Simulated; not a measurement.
# AlGaN$_{2}$: work and stress of cleavage

Theory: DFT LDA, scalar-relativistic, plane waves, PAW. Settings: plane waves to 420 eV, k-mesh 4×8×3 (Γ-centred), Gaussian smearing 0.05 eV. No spin polarisation. Energies are free energies at this smearing, counted from the undisturbed cell; pressure is positive in compression.

Reference structure (relaxed at this level; it needn't be the usual structure):

```yaml
crystal:
  lattice:
    - [-1.55970, -2.70148, 5.05209]
    - [1.55970, -2.70148, 0.00000]
    - [7.79850, 2.70148, 5.05209]
  atoms:
    - { symbol: Al, position: [0.24964, 0.50024, 0.47943] }
    - { symbol: Al, position: [0.49964, 0.00024, 0.22943] }
    - { symbol: Al, position: [0.99964, 0.00024, 0.72943] }
    - { symbol: Al, position: [0.74964, 0.50024, 0.97943] }
    - { symbol: Ga, position: [0.95624, 0.25140, 0.27052] }
    - { symbol: Ga, position: [0.20624, 0.75140, 0.02052] }
    - { symbol: Ga, position: [0.70624, 0.75140, 0.52052] }
    - { symbol: Ga, position: [0.45624, 0.25140, 0.77052] }
    - { symbol: N, position: [0.66797, 0.44358, 0.17443] }
    - { symbol: N, position: [0.91797, 0.94358, 0.92443] }
    - { symbol: N, position: [0.41797, 0.94358, 0.42443] }
    - { symbol: N, position: [0.16797, 0.44358, 0.67443] }
    - { symbol: N, position: [0.97013, 0.68658, 0.38626] }
    - { symbol: N, position: [0.22013, 0.18658, 0.13626] }
    - { symbol: N, position: [0.72013, 0.18658, 0.63626] }
    - { symbol: N, position: [0.47013, 0.68658, 0.88626] }
```

The cut lies on the cell's a–b face, a (1 0 1) plane (indices in the standard cell, whose axes needn't be the Cartesian ones shown) of area 17.87 Å², between layers 0.39 Å apart. Vector c is lengthened by d along the normal with the atoms' Cartesian places fixed: one unrelaxed cut a cell. The traction is positive where the two halves pull on each other.

```
d (Å) energy (J/m²) traction (GPa)
-0.30           1.45          -115.1
-0.15           0.30           -43.6
 0.00           0.00             0.0
 0.25           0.53            37.1
 0.50           1.65            49.6
 0.75           2.91            49.4
 1.00           4.08            43.5
 1.50           5.86            27.3
 2.00           6.86            13.7
 3.00           7.53             2.7
 4.50           7.70             0.4
 6.00           7.73             0.1
```

**Question.** What are the work of separation and the cleavage stress, and do they fit the universal binding curve?

**Answer.** The energy levels off near W ≈ 7.73 J/m² (the traction is down to 0.1 GPa), the energy of the two unrelaxed faces, 3.86 J/m² each on average. The largest sampled traction is 49.6 GPa at d = 0.50 Å, and a parabola through it and its two neighbours peaks at σ_max ≈ 51.1 GPa, d ≈ 0.62 Å. The curve E = W[1 − (1 + d/ℓ)exp(−d/ℓ)] peaks in traction at d = ℓ with σ_max = W/(eℓ); with 1 J/m² per Å = 10 GPa this W and σ_max give ℓ = 0.56 Å. A parabola through that curve at the same three d peaks at 0.58 Å, against 0.62 Å here, a fair fit. The cut parts unlike faces (Al and Ga); in an ionic crystal that makes them polar, and the energy then depends on the thickness of the slab. The opened faces are metallic here, and spin polarisation, left out, could lower W. Real crystals break at far lower stress, because cracks concentrate it, and on the plane of lowest W, which needn't be this one.

The cut is rigid; relaxing the faces lowers these energies and usually the stresses.

The gap closes along the scan, which can put kinks into the curve.

Cost: 12 runs of about 25 core-minutes in all, on Intel Xeon Processor @ 2.50GHz (Skylake/Cascade Lake) (shared hosts).